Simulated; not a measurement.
**TiRh: the effect of target pressure**

TiRh:

```
Rh Ti
1.0
     3.11520    0.00000    0.00000
     0.00000    3.11520    0.00000
     0.00000    0.00000    3.11520
Rh Ti
1 1
Direct
  0.00000 0.00000 0.00000
  0.50000 0.50000 0.50000
```

The cell comes from a database or a generator and needn't be the stable form of this composition.

Alike in all runs:

| Property | Result |
| --- | --- |
| Program | unnamed code |
| Task | relaxation of cell and atoms |
| Functional | PBEsol |
| Potentials or basis | built-in PAW |
| Cutoff | 420 eV (not typed: the program's choice for these potentials) |
| k mesh | 9 × 9 × 9 |
| Occupations | fermi-dirac, width 0.05 eV |
| Spin | no spin polarisation |

Each run relaxes the cell or the atoms first.

```csv
target pressure,relaxed volume (Å³/atom)
0 GPa,14.49
2 GPa,14.35
5 GPa,14.16
10 GPa,?
20 GPa,13.36
30 GPa,12.93
```

What does the run with target pressure 10 GPa give?

Relaxed volume 13.87 Å³/atom.

Worked out: In Murnaghan's law V^(-B') rises as a straight line in P. The other rows fit best with B' = 4.0, V0 = 14.49 Å³/atom and B0 = 208 GPa, which gives 13.87 Å³/atom at 10 GPa, against the run's 13.87.

Caveats: the plane-wave basis is chosen anew once the cell has moved, so the energies of steps on either side of that aren't comparable; the PAW data sets come from PBE, with cores solved anew for the run's functional, which leaves a small shift of forces and pressure.

Cost: 6 timed runs behind this (PBEsol cell relaxation; inputs of 2 atoms) took 2.1 to 2.5 s of wall time each (median 2.2 s), on 2 threads of Intel Xeon 6975P-C (Granite Rapids). Launch command: `dft run input.yaml --threads 2 --pin off --max-ram 5632MiB --backend cpu --events-out ev --progress --plain --runs-dir out`. The hosts were shared, and the program was a development build.
